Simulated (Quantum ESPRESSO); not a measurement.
Crystal: RuN.

```
Ru N
1.0
     0.00000    2.28214    2.28214
     2.28214    0.00000    2.28214
     2.28214    2.28214    0.00000
Ru N
1 1
Direct
  0.00000 0.00000 0.00000
  0.25000 0.25000 0.25000
```

The cell comes from a database or a generator and needn't be the stable form of this composition.

- Program: Quantum ESPRESSO 7.5
- Task: phonons
- Functional: LDA
- Potentials or basis: GBRV 1.5 LDA
- Cutoff: 612 eV
- Density cutoff: 4898 eV
- k mesh: 8 × 8 × 8
- Occupations: cold, width 0.2 eV
- Spin: no spin polarisation
- Form of the LDA correlation: PZ81
- Mixing beta: 0.5
- Most SCF iterations: 120
- SCF threshold: 4e-10 Ry

The cell and the atoms were relaxed first, to 11.17 Å³/atom (a = 3.161 Å, b = 3.161 Å, c = 3.161 Å, α = 60.00°, β = 60.00°, γ = 60.00°), and the response was taken there.

**Question.** Which optical modes does the crystal have at the zone centre, and which show in infrared and Raman spectra?

**Answer.** The optical modes are T2. Infrared active: T2. Raman active: T2.

Optical modes at Γ, degenerate ones joined:
| cm⁻¹ | components | symmetry | active in |
| --- | --- | --- | --- |
| 553 | 3 | T2 | IR and Raman |

Caveat: the mesh is thin for the phonons of a metal.

The LDA phonon run behind this needed 2.4 min (wall time) on one thread of Arm Neoverse V1. The host was shared with other jobs, which can slow a run.
